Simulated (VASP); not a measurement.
The system is AlRh.

```
CELL_PARAMETERS angstrom
2.97732 0.00000 0.00000
0.00000 2.97732 0.00000
0.00000 0.00000 2.97732
ATOMIC_POSITIONS crystal
Rh 0.50000 0.50000 0.50000
Al 0.00000 0.00000 0.00000
```

The cell comes from a database or a generator and needn't be the stable form of this composition.

```yaml
Program: VASP 6.6.1
Task: single point
Functional: PBEsol
Potentials_or_basis: VASP PAW PBE potentials, release 64 (Rh_pv, Al)
Cutoff: 520 eV
k_mesh: 9 × 9 × 9
Occupations: fermi-dirac, width 0.05 eV
Spin: no spin polarisation
```

On this cell: pressure -1.1 GPa; largest force zero by symmetry; band gap on the k mesh none (metal or under the smearing width).

The same run follows on a disturbed copy (atoms moved at random, drawn with an rms of 0.05 Å):

```
CELL_PARAMETERS angstrom
2.97732 0.00000 0.00000
0.00000 2.97732 0.00000
0.00000 0.00000 2.97732
ATOMIC_POSITIONS crystal
Rh 0.52445 0.52278 0.51101
Al 0.99278 0.00639 0.00155
```

Task: What changes?

Result: The energy (extrapolated to zero smearing) moves by +19.7 meV/atom; pressure -0.2 GPa; largest force 0.723 eV/Å; band gap on the k mesh none (metal or under the smearing width).

Forces on the atoms (eV/Å):
```
Rh  -0.617 -0.327 -0.190
Al   0.617  0.327  0.190
```

Stress tensor (GPa, compression positive):
```
-0.45  0.74  0.43
 0.74 -0.15  0.23
 0.43  0.23 -0.08
```

Caveats: the PAW data sets were made with another functional, which shifts forces and pressure a little.

Of two timed runs behind this (PBEsol single point; inputs of 2 atoms), the shorter needed 12 s of wall time and the longer 1.9 min, on one MPI rank of Intel Xeon Platinum 8259CL (Skylake/Cascade Lake). Launch command: `mpirun -np 1 vasp_std > vasp.out`. The hosts were shared with other jobs.
